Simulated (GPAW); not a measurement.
HfS2:

```
CELL_PARAMETERS angstrom
3.63966 0.00000 0.00000
-1.81983 3.15204 0.00000
0.00000 0.00000 6.05556
ATOMIC_POSITIONS crystal
Hf 0.00000 0.00000 0.00000
S 0.33333 0.66667 0.23605
S 0.66667 0.33333 0.76395
```

The cell is a database's computed one.

- Program: GPAW 26.7.0
- Task: relaxation of cell and atoms
- Functional: BLYP
- Dispersion: D3(BJ)
- Potentials or basis: PAW data sets generated in the run's folder for this functional
- Cutoff: 600 eV
- Basis: pw
- k mesh: 6 × 6 × 3
- Occupations: fermi-dirac, width 0.05 eV
- Spin: no spin polarisation

At the start: pressure -0.0 GPa; volume 23.16 Å³/atom.

Where does the relaxation end?

Over 11 steps the energy falls by 28.8 meV/atom and the volume is 21.21 Å³/atom (-8.4 %); space group P-3m1 (No. 164, to 0.05 Å).

The path:
```
step  energy change (eV)  largest force (eV/Å)  pressure (GPa)  volume (Å³)
   1              0.0000                0.4294           -0.03        69.47
   2             -0.0051                0.3565           -0.39        69.47
   3             -0.0236                0.0477           -2.22        69.10
   4             -0.0304                0.1319           -2.46        68.63
   5             -0.0591                0.4130           -2.36        65.44
   6             -0.0711                0.3467           -1.22        64.01
   7             -0.0799                0.0609            0.53        63.22
   8             -0.0811                0.0083            0.66        63.30
   9             -0.0840                0.0723            0.69        63.47
  10             -0.0858                0.0676            0.42        63.57
  11             -0.0864                0.0234            0.09        63.64
```

Final structure:
```
Hf S
1.0
     3.62726    0.00000    0.00000
    -1.81363    3.14130    0.00000
     0.00000    0.00000    5.58508
Hf S
1 2
Direct
  0.00000 0.00000 0.00000
  0.33333 0.66667 0.25914
  0.66667 0.33333 0.74086
```

Caveat: the real-space grid changes only in steps as the cell moves.

Timing: the BLYP+D3(BJ) cell relaxation behind this (3 atoms in its input) took 2.3 min of wall time on one thread of Intel Xeon Platinum 8375C (Ice Lake). The host was shared with other jobs, which can slow a run.
